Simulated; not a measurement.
CaCl$_{2}$ under pressure: fit and missing row

CaCl$_{2}$, Fm-3m, a = 6.624 Å. This isn't the usual stable structure of the compound. The program: PBEsol, PAW, 420 eV, Γ-centred 6×6×6 mesh on 3 atoms, Gaussian smearing 0.02 eV; no spin polarisation. Cell and atoms are relaxed at each pressure, and no other structure is tried, so the rows at high pressure may lie past a change of phase.

```tsv
V (Å³/atom)	P (GPa)
?	59.99
17.379	29.99
19.555	15.00
21.156	8.00
22.833	2.97
24.223	0.03
26.317	-2.97
```

**Question.** Take V0 = 24.223 Å³/atom, count pressures from its P0 = 0.03 GPa, fit the third-order Birch–Murnaghan form to the other rows, and predict the missing volume.

**Answer.** With the Eulerian strain f = ½[(V0/V)^(2/3) − 1] and y = (P − P0)/[3f(1 + 2f)^(5/2)], the form is the line y = B0 + 1.5 B0 (B0′ − 4) f. Rows (f, y): 0.12389, 46.3; 0.07670, 45.5; 0.04723, 44.9; 0.02009, 44.2; -0.02689, 42.7. Means f = 0.04820, y = 44.720; Σ(Δf)² = 0.01297, ΣΔfΔy = 0.3079; the slope is their ratio. y = 43.58 + 23.74 f GPa, so B0 = 43.6 GPa and B0′ = 4 + 2 × (23.74)/(3 × 43.58) = 4.36. P = 59.99 GPa is met at f = 0.18761 (y = 48.03), so V = V0 (1 + 2f)^(−3/2) = 15.020 Å³/atom. The run gave 14.946 Å³/atom, so the fit is 0.074 Å³/atom too high, 0.65 % of the span of the series, against an rms of 0.010 Å³/atom on the fitted rows. The row lies outside the fitted range. The points of y bend away from a line: a fourth-order term fitted to them gives P = 59.65 GPa at this row's volume (the line 61.29, the run 59.99).

The mesh isn't the same in all rows (6×6×6, 8×8×8).

Run times: 14 of the runs behind this (inputs of 3 atoms) took 2 to 6 s of wall time each (median 3.3 s), on one thread (processor not recorded). Among them: PBEsol cell relaxation, 3.5 s. The program was a development build.
